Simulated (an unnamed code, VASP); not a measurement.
## Two plane-wave programs on Al2Ru

```
Ru Al
1.0
    -1.59103    1.59103    4.30461
     1.59103   -1.59103    4.30461
     1.59103    1.59103   -4.30461
Ru Al
1 2
Direct
  0.00000 0.00000 0.00000
  0.34080 0.34080 0.00000
  0.65920 0.65920 0.00000
```

Change from the starting cell: volume scaled by 1.06.

Alike in both runs: task single point; functional PBE; k mesh 12 × 12 × 12; occupations fermi-dirac, width 0.05 eV; no spin polarisation.

|  | VASP | unnamed code |
| --- | --- | --- |
| version | VASP 6.6.1 | unnamed code |
| potentials or method | VASP PAW PBE potentials, release 64 (Ru_pv, Al) | unnamed-code PAW |
| plane-wave cutoff (eV) | 520 | 420 |
| valence electrons in the cell | 20 | 22 |

The unnamed code gave:

- gap on the k mesh at the Fermi level (eV): none
- pressure (GPa): -5.7
- largest component of the traceless stress (GPa): 0.83
- rms of the force components (eV/Å): 0.058

Problem. Which values does VASP return?

Solution. gap on the k mesh at the Fermi level (eV): none; pressure (GPa): -5.8; largest component of the traceless stress (GPa): 0.84; rms of the force components (eV/Å): 0.057.

Atom by atom the forces differ by 0.001 eV/Å (rms over components). A gap of «none» marks a metal or a gap that the smearing closes. The two sets of potentials don't hold the same shells in valence.

Run times:

|  | VASP | unnamed code |
| --- | --- | --- |
| wall time | not given | 4.2 s |
| run on | 1 core | 2 threads |
| processor | Intel Xeon Platinum 8375C (Ice Lake) | Intel Xeon at 2.7 GHz |
| launch command | `mpirun -np 1 vasp_std > vasp.out` | `dft run input.yaml --threads 2 --pin off --max-ram 5120MiB --backend cpu --events-out ev --progress --plain --runs-dir out` |

Each run was timed once on a host shared with other jobs, which can slow it. A run may also have computed things that aren't shown. The unnamed code was a development build. These times show the scale of the cost.
